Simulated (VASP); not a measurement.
# Compounds in the rock-salt structure: deformation potentials

PBE, strained cells, VASP 6.6.1. Relative volume step: 0.01. Cutoff, mesh and other numerical settings are chosen for each system.

| System | Gap against ln V (eV) | Direct gap at Γ against ln V (eV) | Gap under pressure, all axes scaled alike (meV/GPa) | b, tetragonal strain (eV) |
|---|---|---|---|---|
| MgO | -9.46 | -9.46 | 62.0 | 0.76 |
| CaO | ? | ? | ? | ? |
| MgS | -2.19 | -7.78 | 29.3 | 1.45 |
| KCl | -3.29 | -3.29 | 201.3 | -0.15 |
| CaSe | 2.23 | -5.22 | -46.6 | -0.09 |
| KBr | -2.53 | -2.53 | 185.3 | -0.09 |

What does the same calculation give for CaO?

## Answer

Gap against ln V (eV): 0.23; Direct gap at Γ against ln V (eV): -7.90; Gap under pressure, all axes scaled alike (meV/GPa): -2.2; b, tetragonal strain (eV): -0.76.

Limits: Spin-orbit coupling is left out, which matters most with heavy elements.

## Input for MgO

INCAR.step1:
```
ALGO = Normal
EDIFF = 1E-7
EDIFFG = -0.005
ENCUT = 600
IBRION = 2
ISIF = 3
ISMEAR = 0
KPAR = 4
LASPH = T
LCHARG = F
LREAL = F
LWAVE = F
NELM = 100
NSW = 30
PREC = Accurate
SIGMA = 0.05
```

INCAR.step2:
```
ALGO = Normal
EDIFF = 1E-6
ENCUT = 640
ISMEAR = 0
KPAR = 4
LASPH = T
LCHARG = F
LREAL = F
LWAVE = F
NELM = 100
PREC = Accurate
SIGMA = 0.05
```

INCAR.step7, as INCAR.step2 but for:
```
+ EDIFFG = -0.005
+ IBRION = 2
+ NSW = 15
```

KPOINTS.step1:
```
k-points
0
Gamma
  9 9 9
```

KPOINTS.step2:
```
Automatic mesh
0
Gamma
  13 13 13
  0 0 0
```

POSCAR.step1:
```
MgO
1.0
    0.0000000000      2.0970013900      2.0970013900
    2.0970013900      0.0000000000      2.0970013900
    2.0970013900      2.0970013900      0.0000000000
Mg O
1 1
Direct
    0.0000000000      0.0000000000      0.0000000000
    0.5000000000      0.5000000000      0.5000000000
```

POSCAR.step2:
```
MgO
1.0
    0.0000000000      2.1225063243      2.1225063243
    2.1225063243      0.0000000000      2.1225063243
    2.1225063243      2.1225063243      0.0000000000
Mg O
1 1
Direct
    0.0000000000      0.0000000000      0.0000000000
    0.5000000000      0.5000000000      0.5000000000
```

POSCAR.step3:
```
MgO
1.0
    0.0000000000      2.1295578921      2.1295578921
    2.1295578921      0.0000000000      2.1295578921
    2.1295578921      2.1295578921      0.0000000000
Mg O
1 1
Direct
    0.0000000000      0.0000000000      0.0000000000
    0.5000000000      0.5000000000      0.5000000000
```

POSCAR.step4:
```
MgO
1.0
    0.0000000000      2.1154075879      2.1154075879
    2.1154075879      0.0000000000      2.1154075879
    2.1154075879      2.1154075879      0.0000000000
Mg O
1 1
Direct
    0.0000000000      0.0000000000      0.0000000000
    0.5000000000      0.5000000000      0.5000000000
```

POSCAR.step5:
```
MgO
1.0
    0.0000000000      2.1172000585      2.1331188559
    2.1172000585      0.0000000000      2.1331188559
    2.1172000585      2.1172000585      0.0000000000
Mg O
1 1
Direct
    0.0000000000      0.0000000000      0.0000000000
    0.5000000000      0.5000000000      0.5000000000
```

POSCAR.step6:
```
MgO
1.0
    0.0000000000      2.1278125901      2.1118937926
    2.1278125901      0.0000000000      2.1118937926
    2.1278125901      2.1278125901      0.0000000000
Mg O
1 1
Direct
    0.0000000000      0.0000000000      0.0000000000
    0.5000000000      0.5000000000      0.5000000000
```

POSCAR.step7:
```
MgO
1.0
    0.0106125316      2.1278125901      2.1278125901
    2.1278125901      0.0106125316      2.1278125901
    2.1278125901      2.1278125901      0.0106125316
Mg O
1 1
Direct
    0.0000000000      0.0000000000      0.0000000000
    0.5000000000      0.5000000000      0.5000000000
```

POSCAR.step8:
```
MgO
1.0
   -0.0106125316      2.1172000585      2.1172000585
    2.1172000585     -0.0106125316      2.1172000585
    2.1172000585      2.1172000585     -0.0106125316
Mg O
1 1
Direct
    0.0000000000      0.0000000000      0.0000000000
    0.5000000000      0.5000000000      0.5000000000
```

Commands (each step's output is kept before the next begins):
```
cat potpaw_PBE.64/Mg/POTCAR potpaw_PBE.64/O/POTCAR > POTCAR
cp INCAR.step1 INCAR
cp KPOINTS.step1 KPOINTS
cp POSCAR.step1 POSCAR
mpirun -np 4 vasp_std > vasp.out
rm WAVECAR CHG
cp INCAR.step2 INCAR
cp KPOINTS.step2 KPOINTS
cp POSCAR.step2 POSCAR
mpirun -np 4 vasp_std > vasp.out
rm WAVECAR CHG
cp POSCAR.step3 POSCAR
mpirun -np 4 vasp_std > vasp.out
rm WAVECAR CHG
cp POSCAR.step4 POSCAR
mpirun -np 4 vasp_std > vasp.out
rm WAVECAR CHG
cp POSCAR.step5 POSCAR
mpirun -np 4 vasp_std > vasp.out
rm WAVECAR CHG
cp POSCAR.step6 POSCAR
mpirun -np 4 vasp_std > vasp.out
rm WAVECAR CHG
cp INCAR.step7 INCAR
cp POSCAR.step7 POSCAR
mpirun -np 4 vasp_std > vasp.out
rm WAVECAR CHG
cp POSCAR.step8 POSCAR
mpirun -np 4 vasp_std > vasp.out
```

Time and hardware: 6 timed runs behind this (inputs of 2 atoms) needed 45 s to 2.2 min of wall time each (median 69 s), on 4 to 8 MPI ranks of various AMD EPYC and Intel Xeon processors. The hosts were shared with other jobs.
